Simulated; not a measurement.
**ZrB: the effect of Hubbard term**

ZrB:

```
Zr B
1.0
     0.00000    2.32500    2.32500
     2.32500    0.00000    2.32500
     2.32500    2.32500    0.00000
Zr B
1 1
Cartesian
  0.0000 0.0000 0.0000
  2.3250 2.3250 2.3250
```

Alike in all runs:

- Program: an electronic-structure code
- Task: single point
- Functional: LDA
- Potentials or basis: all-electron LAPW, scalar-relativistic
- Cutoff: 245 eV (chosen from the basis error)
- Basis error allowed: 0.001 eV/atom
- k mesh: 10 × 10 × 10
- Occupations: fermi-dirac, width 0.05 eV
- Spin: no spin polarisation

```tsv
Hubbard term	pressure (GPa)
none	?
Zr d U = 2 eV	28.2
Zr d U = 4 eV	32.1
Zr d U = 6 eV	36.3
Zr d U = 8 eV	42.0
```

Q: What does the run with Hubbard term none give?

A: Pressure 25.1 GPa.

Worked out: A parabola through the other rows of the pressure, of slope 1.16 GPa per eV there, extrapolates to 25.5 GPa, against the run's 25.1.

Caveats: the pressure on the cell as given is tens of GPa (some runs); U is the effective U less J, on atomic orbitals that reach past the spheres (some runs); U without spin polarisation on a metal has little footing (some runs); the U is typed as a test and isn't derived for this compound (some runs).

Wall times with 2 atoms in the input: LDA single point, 6.8 s; LDA+U single point (4 runs), 8.8 to 9.3 s each. They ran on one thread of Arm Neoverse V1. Each time covers all that its run computed. The hosts were shared with other jobs. The program was a development build.
